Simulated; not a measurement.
## A crystal of composition Ga2Cl6 at more than one level of theory

Plane-wave PAW calculations, scalar-relativistic unless spin-orbit coupling is named; Γ-centred meshes, relaxations with the symmetry kept. Pressure is positive in compression. No spin polarisation at the first level.

Plane waves to 420 eV, a k mesh through Γ of 4×4×4 on the computed 8-atom cell and Gaussian smearing (0.02 eV); no spin polarisation.

Structure relaxed with PBE+D3(BJ):

```cif
data_structure
_symmetry_space_group_name_H-M 'C2/m'
_symmetry_Int_Tables_number 12
_cell_length_a 12.0189
_cell_length_b 6.9029
_cell_length_c 7.0324
_cell_angle_alpha 90.000
_cell_angle_beta 125.624
_cell_angle_gamma 90.000
_cell_volume 474.26
loop_
_atom_site_label
_atom_site_type_symbol
_atom_site_symmetry_multiplicity
_atom_site_Wyckoff_symbol
_atom_site_fract_x
_atom_site_fract_y
_atom_site_fract_z
_atom_site_occupancy
Ga1 Ga 4 i 0.34080 0.00000 0.76654 1
Cl1 Cl 4 g 0.00000 0.73859 0.00000 1
Cl2 Cl 4 i 0.80956 0.50000 0.43403 1
Cl3 Cl 4 i 0.17592 0.00000 0.79890 1
```

What changes with PBE (relaxed anew)?

```tsv
level	cell	cutoff (eV)	k mesh	primitive cell	V (Å³/atom)	P (GPa; residual where relaxed)	gap on mesh (eV)
PBE+D3(BJ)	relaxed	420	4×4×4	a = 6.93 Å, b = 6.93 Å, c = 7.03 Å, α = 120.34°, β = 120.34°, γ = 59.74°	29.6	0.00	4.01
PBE	relaxed	420	4×4×4	a = 7.55 Å, b = 7.55 Å, c = 7.64 Å, α = 121.68°, β = 121.68°, γ = 61.58°	37.9	-0.01	4.17
```

The volumes differ by 28 %: in a crystal of weakly bound units the cell follows the treatment of dispersion, and a level without it swells.

Cost: 2 runs of about 5.4 core-minutes in all, on Intel Xeon Platinum 8488C (Sapphire Rapids) (shared hosts).